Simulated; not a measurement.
**Notes on YP**

```yaml
crystal:
  lattice:
    - [0.00000, 2.83214, 2.83214]
    - [2.83214, 0.00000, 2.83214]
    - [2.83214, 2.83214, 0.00000]
  atoms:
    - { symbol: Y, position: [0.50000, 0.50000, 0.50000] }
    - { symbol: P, position: [0.00000, 0.00000, 0.00000] }
```

Level: r2SCAN, no spin polarisation; 500 eV; 10×10×10 Γ-centred mesh; fermi-dirac occupations (width 0.0616 eV); the program, fixed geometry.

- Stress: The pressure is 0.9 GPa (compression positive), so with the atoms held at these fractions the cell would first expand.
- Charges: Bader charges in e: Y +1.86, P -1.86. In the mean Y gives up most and P takes most.
- Contacts: Y–P at 2.83 Å: least valence density 0.26 e/Å³ and ELF 0.23 there. Both are smooth PAW fields, read partly inside the augmentation spheres.
- At the Fermi level: It is a metal, with about 0.1 states/eV a cell as the mean within 0.25 eV of the Fermi level, mostly P p (63 %) and Y d (35 %).

Origin: a database entry at a rescaled volume.

Run time: the run behind this (2 atoms in its input) took 16 s (wall time) on one thread of Intel Xeon Platinum 8375C (Ice Lake). Command: `dft run input.yaml --threads 1 --pin off --max-ram 2560MiB --backend cpu --events-out ev --progress --plain --runs-dir out`. The host was shared, and the program was a development build.
